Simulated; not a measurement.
Cell and atoms are relaxed with the symmetry kept. Start:

Space group P4/mmm (No. 123). a = 3.484 Å, b = 3.484 Å, c = 2.484 Å, α = 90.00°, β = 90.00°, γ = 90.00°
| atom | site | symmetry | x | y | z |
| --- | --- | --- | --- | --- | --- |
| Fe | 2e | mmm. | 0.0000 | 0.5000 | 0.5000 |
| B | 1a | 4/mmm | 0.0000 | 0.0000 | 0.0000 |

Computed with an electronic-structure code, DFT PBE, scalar-relativistic, plane waves, PAW.

Plane waves to 420 eV, a k mesh through Γ of 10×10×10 on the computed 6-atom cell and Gaussian smearing (0.10 eV); collinear spin from starting moments 2.08 2.08 2.08 2.08 -0.14 -0.14 μB.

Problem. What does it relax to?

Solution. The volume rises by 0.06 Å³/atom to 10.11 Å³/atom, and the energy falls by 0.3 meV/atom. The cell ends with a moment of 7.98 μB (only this magnetic start was tried). Final structure:
```yaml
crystal:
  lattice:
    - [-2.46660, 2.46660, 2.49290]
    - [2.46660, -2.46660, 2.49290]
    - [2.46660, 2.46660, -2.49290]
  atoms:
    - { symbol: Fe, position: [0.49994, 0.49994, 0.50000] }
    - { symbol: Fe, position: [0.50006, 0.00006, 0.00000] }
    - { symbol: Fe, position: [0.99994, 0.99994, 0.50000] }
    - { symbol: Fe, position: [0.00006, 0.50006, 0.00000] }
    - { symbol: B, position: [0.00000, 0.00000, 0.00000] }
    - { symbol: B, position: [0.50000, 0.50000, 0.00000] }
```

Only parallel moments were tried here.

Cost: 1 run of about 9.1 core-minutes, on Intel Xeon Processor @ 2.50GHz (Skylake/Cascade Lake) (shared hosts).